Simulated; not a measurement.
# Polymorphs of Zr₂S

Method: DFT PBE, scalar-relativistic, plane waves, PAW. All cells share a 420 eV cutoff and Γ-centred k meshes spaced at most about 0.3 Å⁻¹ (about 0.25 or finer for metals, 2π included). Spin is collinear in cells that carry moments; the others ran without spin or lost their moments.

Energies over the elements count from the elements' standard structures at the same level, with no fitted energy shifts.

These are static total energies at zero pressure. Larger cells and other orderings weren't all tried, so the list isn't exhaustive. For metals, differences of a few meV/atom aren't resolved. Weakly bound directions are ill-defined at this level, which has no dispersion term (P-3m1 at 35.5 Å³/atom), and this can change margins and order among such cells. The reference form of S is held partly by dispersion forces, which this level lacks. Another magnetic order may lie lower.

Invented guesses and database cells were relaxed alike, and ends that match in structure, energy and magnetic state were merged. ΔE counts from the first row. Coordination counts S atoms around Zr (those within 1.25 times the shortest such distance or 1.15 times the sum of covalent radii, 1.27 where that leaves under three; a plus sign parts nearer from farther groups; a slash parts the counts of unlike sites). The ends were matched against large subsets of the Crystallography Open Database and the Materials Project, so a missing match doesn't prove that a structure is unreported.

| # | reached from | type and space group | atoms | Å³/atom | coordination | ΔE (meV/atom) | gap on mesh (eV) | moments | in databases | checks |
| --- | --- | --- | --- | --- | --- | --- | --- | --- | --- | --- |
| 1 | a Materials Project cell | Pnnm (No. 58) | 36 | 18.7 | Zr 3/4/5 | 0 | 0.00 | none | Materials Project | - |
| 2 | Te2Rh type (P-3m1) | anti-cadmium iodide, P-3m1 (No. 164) | 3 | 20.3 | Zr 3 | 31 | 0.00 | none | no match | phonons real on a 2×2×1 q mesh, imaginary between its points (to 12i cm⁻¹, which can come from the interpolation) |
| 3 | random cell | P4/mmm (No. 123) | 3 | 21.1 | Zr 2/4 | 223 | 0.00 | none | no match | - |
| 4 | random cell | Immm (No. 71) | 3 | 20.0 | Zr 2+2 | 452 | 0.00 | none | no match | - |
| 5 | WS2 type (P-3m1) | P-3m1 (No. 164) | 6 | 35.5 | Zr 3 | 456 | 0.00 | parallel, 0.3 μB | no match | - |
| 6 | K2Se type (Fm-3m) | anti-fluorite, Fm-3m (No. 225) | 3 | 19.8 | Zr 4 | 464 | 0.00 | none | no match | - |
| 7 | Au2S type (Pn-3m) | cuprite, Pn-3m (No. 224) | 6 | 27.4 | Zr 2 | 1107 | 0.00 | none | no match | - |
| 8 | random cell | P6/mmm (No. 191) | 3 | 23.7 | Zr 1 | 1142 | 0.00 | none | no match | - |

The lowest: Space group Pnnm (No. 58), orthorhombic, a = 12.366 Å, b = 15.349 Å, c = 3.542 Å. Zr on its first site has 4 S at 2.65–2.67 Å, 6 Zr at 3.12–3.32 Å and 5 Zr at 3.54–3.58 Å; Zr on its second site is surrounded by 4 S at 2.66 Å, 4 Zr at 3.08–3.15 Å, 7 Zr at 3.37–3.61 Å and 1 S at 3.39 Å; around Zr on its third site lie 3 S at 2.66–2.81 Å, 8 Zr at 3.10–3.28 Å and 3 Zr at 3.54–3.58 Å; around Zr on its fourth site lie 3 S at 2.73–2.84 Å, 8 Zr at 3.08–3.22 Å and 3 Zr at 3.46–3.54 Å; around S on its first site lie 8 Zr at 2.66–2.84 Å; 4 more sites not described. Its energy over the elements is −1.13 eV/atom. A negative formation energy is needed for stability but isn't enough: competing phases decide. Materials Project cells can be hypothetical, and an observed structure of this formula, if there is one, may be missing.

```xyz
36
Lattice="12.3661 0.0000 0.0000 0.0000 15.3492 0.0000 0.0000 0.0000 3.5424" Properties=species:S:1:pos:R:3 pbc="T T T"
Zr    8.1220    7.2887    1.7712
Zr    4.2441    8.0605    1.7712
Zr   10.4271   14.9633    0.0000
Zr    1.9389    0.3859    0.0000
Zr    7.0993    3.8533    1.7712
Zr    5.2668   11.4959    1.7712
Zr   11.4498   11.5279    0.0000
Zr    0.9163    3.8213    0.0000
Zr    1.0597    6.4217    1.7712
Zr   11.3064    8.9276    1.7712
Zr    5.1234   14.0963    0.0000
Zr    7.2427    1.2530    0.0000
Zr   11.9485    1.6774    1.7712
Zr    0.4176   13.6719    1.7712
Zr    6.6006    9.3520    0.0000
Zr    5.7654    5.9973    0.0000
Zr    3.6895    4.5394    1.7712
Zr    8.6766   10.8099    1.7712
Zr    2.4936   12.2140    0.0000
Zr    9.8725    3.1353    0.0000
Zr    4.6171    1.2379    1.7712
Zr    7.7490   14.1113    1.7712
Zr    1.5659    8.9126    0.0000
Zr   10.8001    6.4367    0.0000
S    11.4030    4.4689    1.7712
S     0.9631   10.8803    1.7712
S     7.1461   12.1436    0.0000
S     5.2200    3.2057    0.0000
S     9.2281    1.2202    1.7712
S     3.1380   14.1290    1.7712
S     9.3210    8.8949    0.0000
S     3.0450    6.4544    0.0000
S     2.2274    2.3374    1.7712
S    10.1386   13.0118    1.7712
S     3.9556   10.0121    0.0000
S     8.4105    5.3372    0.0000
```

The second: Space group P-3m1 (No. 164), trigonal, a = 3.548 Å, c = 5.599 Å. Zr has 3 S at 2.57 Å, 3 Zr at 3.23 Å and 9 Zr at 3.55–3.71 Å; S is surrounded by 6 Zr at 2.57 Å. Counting S atoms around Zr, the first has Zr 3/4/5 and the second has Zr 3. Cells relaxed within their symmetry can be saddle points. Some structure types and database cells were kept out of the candidates from the start, so a known form may be missing.
